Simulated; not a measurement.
# LiAlPO4F, one structure, two calculations

Cell: a computed structure from the Materials Project (it need not be an observed phase), atoms as given.

```cif
data_LiAlPO4F
_symmetry_space_group_name_H-M 'P-1'
_symmetry_Int_Tables_number 2
_cell_length_a 5.1281
_cell_length_b 5.1931
_cell_length_c 6.9817
_cell_angle_alpha 107.489
_cell_angle_beta 108.187
_cell_angle_gamma 97.979
loop_
_atom_site_label
_atom_site_type_symbol
_atom_site_symmetry_multiplicity
_atom_site_Wyckoff_symbol
_atom_site_fract_x
_atom_site_fract_y
_atom_site_fract_z
Li Li 2 i 0.2680 0.6203 0.2368
Al3 Al 1 b 0.0000 0.0000 0.5000
Al4 Al 1 a 0.0000 0.0000 0.0000
P P 2 i 0.3256 0.6438 0.7534
O7 O 2 i 0.1289 0.6827 0.8859
O8 O 2 i 0.2475 0.7817 0.5829
O9 O 2 i 0.3008 0.3280 0.6471
O10 O 2 i 0.6419 0.7605 0.9025
F F 2 i 0.0970 0.9343 0.2572
```

One atom of each set is listed.

First run. Method: Kohn–Sham DFT, PBE, plane waves and PAW, scalar-relativistic, 420 eV cutoff, Γ-centred 5×4×4 k-points, Fermi–Dirac smearing 0.02 eV.

```
site  V_zz (10²¹ V/m²)     η
  Li              0.13  0.64
 Al3              2.05  0.46
 Al4              1.84  0.32
   P             -0.67  0.70
  O7              9.92  0.23
  O8             10.40  0.30
  O9             10.18  0.31
 O10             10.79  0.05
   F              9.27  0.66
```

Second run. The same atoms and settings, except that the functional is r2SCAN and the cutoff is 500 eV.

Question: What does the second run give?

Answer: 

```csv
site,V_zz,η,change of V_zz
Li,0.12,0.70,-0.01
Al3,2.00,0.45,-0.05
Al4,1.80,0.33,-0.04
P,-0.73,0.70,-0.06
O7,10.05,0.22,+0.13
O8,10.50,0.30,+0.10
O9,10.32,0.29,+0.14
O10,10.88,0.04,+0.09
F,9.17,0.66,-0.10
```

The largest change of V_zz is on O9, from 10.18 to 10.32. In per cent, |V_zz| changes by -3 to -2 on Al, +9 on P, +1 on O, -1 on F (all sites that start above 0.5).

For the first run: With these PAW files V_zz is typically within 2 to 3 % of all-electron values, but misses above 10 % occur on Li.
For the second run: At this cell the r2SCAN pressure is -5 GPa, so with r2SCAN the cell would shrink if it were relaxed. The entry's cell may itself be off. The largest force is 0.4 eV/Å, so the atoms aren't at the calculated equilibrium and relaxing them would move these values. With these PAW files V_zz is typically within 2 to 3 % of all-electron values, but misses above 10 % occur on Al, Li.

Timing: of two timed runs behind this (inputs of 16 atoms), the shorter took 34 s of wall time and the longer 68 s, on one thread of Arm Neoverse V2. Launch command: `dft run input.yaml --threads 1 --pin off --max-ram 2560MiB --backend cpu --events-out ev --progress --plain --runs-dir out`. The hosts were shared, so the times are rough. The program was a development build.
